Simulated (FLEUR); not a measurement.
# CuO (P4/mmm) in FLEUR: notebook, part 2 of 2

FLEUR MaX-R8.1 (later development tree). The steps go on from the part before.

## 3. Equation of state, r2SCAN, 10.54 Å³/atom (volume scaled by 0.94)

Changes to inp.xml since step 2:

```diff
@@ -6,3 +6,3 @@
    <calculationSetup>
-      <cutoffs Kmax="5.08" Gmax="15.7" GmaxXC="15.7" numbands="0"/>
+      <cutoffs Kmax="5.24" Gmax="16.2" GmaxXC="16.2" numbands="0"/>
       <scfLoop itmax="80" minDistance="0.0001" maxIterBroyd="30" imix="Anderson" alpha="0.05" precondParam="0.0" spinf="2.0" sdNocoIR="T"/>
@@ -27,3 +27,3 @@
       <xi:include xmlns:xi="http://www.w3.org/2001/XInclude" href="sym.xml"> </xi:include>
-      <bulkLattice scale="1.0">
+      <bulkLattice scale="0.9795861087">
          <bravaisMatrix>
@@ -37,3 +37,3 @@
       <species name="Copper (Cu)" element="Cu" atomicNumber="29">
-         <mtSphere radius="1.93" gridPoints="639" logIncrement="0.019"/>
+         <mtSphere radius="1.87" gridPoints="639" logIncrement="0.019"/>
          <atomicCutoffs lmax="8" lnonsphr="8"/>
@@ -52,3 +52,3 @@
       <species name="Oxygen (O)" element="O" atomicNumber="8">
-         <mtSphere radius="1.47" gridPoints="487" logIncrement="0.022"/>
+         <mtSphere radius="1.43" gridPoints="487" logIncrement="0.022"/>
          <atomicCutoffs lmax="8" lnonsphr="8"/>
```

Potentials or basis: all-electron, FLAPW.

The run is started by

```sh
> inpgen -f crystal.txt -profile fastHighL
> # inp.xml edited to the form shown
> fleur_MPI
```

Wall time 13 min (1 thread of Arm Neoverse V2, shared host); peak memory 0.15 GiB.

Results (log left out):

- Free energy: -141262.6932 eV
- Band gap on the k mesh: none (metal or under the smearing width)
- Valence electrons inside the program's atomic spheres: Cu 17.02, 16.98; O 4.63, 4.58 (radii Cu 1.87, O 1.43 bohr)

Caveat: the meta-GGA is that of a development version, with a GGA for the radial functions and cores and without core tails; an odd number of electrons without spin polarisation forces a metal; a magnetic or distorted state may lie lower; the run has no spin polarisation; semilocal functionals often make such compounds metallic where correlation or magnetic order opens a gap, which also shifts bond lengths.

## 4. Equation of state, r2SCAN, 10.77 Å³/atom (volume scaled by 0.96)

Changes to inp.xml since step 3:

```diff
@@ -27,3 +27,3 @@
       <xi:include xmlns:xi="http://www.w3.org/2001/XInclude" href="sym.xml"> </xi:include>
-      <bulkLattice scale="0.9795861087">
+      <bulkLattice scale="0.9864848297">
          <bravaisMatrix>
```

The run is started by

```sh
> inpgen -f crystal.txt -profile fastHighL
> # inp.xml edited to the form shown
> fleur_MPI
```

Run time: 14 min. Hardware: 1 thread of Arm Neoverse V2, shared host; peak memory 0.16 GiB.

The run converged. Its results:

| Property | Result |
| --- | --- |
| Free energy | -141262.7216 eV |
| Band gap on the k mesh | none (metal or under the smearing width) |
| Valence electrons inside the program's atomic spheres | Cu 17.01, 16.96; O 4.62, 4.57 (radii Cu 1.87, O 1.43 bohr) |

Caveat: the meta-GGA is that of a development version, with a GGA for the radial functions and cores and without core tails; an odd number of electrons without spin polarisation forces a metal; a magnetic or distorted state may lie lower; the run has no spin polarisation; semilocal functionals often make such compounds metallic where correlation or magnetic order opens a gap, which also shifts bond lengths.

## 5. Equation of state, r2SCAN, 11.22 Å³/atom

Changes to inp.xml since step 4:

```diff
@@ -27,3 +27,3 @@
       <xi:include xmlns:xi="http://www.w3.org/2001/XInclude" href="sym.xml"> </xi:include>
-      <bulkLattice scale="0.9864848297">
+      <bulkLattice scale="1.0000000000">
          <bravaisMatrix>
```

The run is started by

```sh
> inpgen -f crystal.txt -profile fastHighL
> # inp.xml edited to the form shown
> fleur_MPI
```

Run time: 16 min. Hardware: 1 thread of Arm Neoverse V2, shared host; peak memory 0.16 GiB.

Results (log left out):

```
Free energy                                           : -141262.6907 eV
Band gap on the k mesh                                : none (metal or under the smearing width)
Valence electrons inside the program's atomic spheres : Cu 16.99, 16.94; O 4.60, 4.55 (radii Cu 1.87, O 1.43 bohr)
```

Caveat: the meta-GGA is that of a development version, with a GGA for the radial functions and cores and without core tails; an odd number of electrons without spin polarisation forces a metal; a magnetic or distorted state may lie lower; the run has no spin polarisation; semilocal functionals often make such compounds metallic where correlation or magnetic order opens a gap, which also shifts bond lengths.

## 6. Equation of state, r2SCAN, 11.67 Å³/atom (volume scaled by 1.04)

Changes to inp.xml since step 5:

```diff
@@ -27,3 +27,3 @@
       <xi:include xmlns:xi="http://www.w3.org/2001/XInclude" href="sym.xml"> </xi:include>
-      <bulkLattice scale="1.0000000000">
+      <bulkLattice scale="1.0131594038">
          <bravaisMatrix>
```

Potentials or basis: all-electron, FLAPW.

The run is started by

```sh
> inpgen -f crystal.txt -profile fastHighL
> # inp.xml edited to the form shown
> fleur_MPI
```

Wall time 16 min (1 thread of Arm Neoverse V2, shared host); peak memory 0.16 GiB.

It converged, with:

- Free energy: -141262.5656 eV
- Band gap on the k mesh: none (metal or under the smearing width)
- Valence electrons inside the program's atomic spheres: Cu 16.97, 16.92; O 4.58, 4.53 (radii Cu 1.87, O 1.43 bohr)

Caveat: the meta-GGA is that of a development version, with a GGA for the radial functions and cores and without core tails; an odd number of electrons without spin polarisation forces a metal; a magnetic or distorted state may lie lower; the run has no spin polarisation; semilocal functionals often make such compounds metallic where correlation or magnetic order opens a gap, which also shifts bond lengths.

## 7. Equation of state, r2SCAN, 11.89 Å³/atom (volume scaled by 1.06)

Changes to inp.xml since step 6:

```diff
@@ -27,3 +27,3 @@
       <xi:include xmlns:xi="http://www.w3.org/2001/XInclude" href="sym.xml"> </xi:include>
-      <bulkLattice scale="1.0131594038">
+      <bulkLattice scale="1.0196128224">
          <bravaisMatrix>
```

The run is started by

```sh
> inpgen -f crystal.txt -profile fastHighL
> # inp.xml edited to the form shown
> fleur_MPI
```

Wall time 18 min (1 thread of Arm Neoverse V2, shared host); peak memory 0.17 GiB.

Results (log left out):

| Property | Result |
| --- | --- |
| Free energy | -141262.4688 eV |
| Band gap on the k mesh | none (metal or under the smearing width) |
| Valence electrons inside the program's atomic spheres | Cu 16.96, 16.91; O 4.57, 4.53 (radii Cu 1.87, O 1.43 bohr) |

Caveat: the meta-GGA is that of a development version, with a GGA for the radial functions and cores and without core tails; an odd number of electrons without spin polarisation forces a metal; a magnetic or distorted state may lie lower; the run has no spin polarisation; semilocal functionals often make such compounds metallic where correlation or magnetic order opens a gap, which also shifts bond lengths.

## 8. Equation of state, r2SCAN

No new run: the results of the series are fitted here.

Results:

| Property | Result |
| --- | --- |
| Equilibrium volume | 10.87 Å³/atom |
| Bulk modulus at fixed shape and positions | 159 GPa |

Energy against volume, from the lowest point:
```
volume (Å³/atom)  energy (meV/atom)
          10.545               4.73
          10.769               0.00
          11.218               5.14
          11.667              26.00
          11.891              42.14
```

Caveat: the meta-GGA is that of a development version, with a GGA for the radial functions and cores and without core tails; the cell was scaled at fixed shape and fractional positions, which overstates the stiffness of a crystal with free parameters, most of all of layers and chains; the run has no spin polarisation.
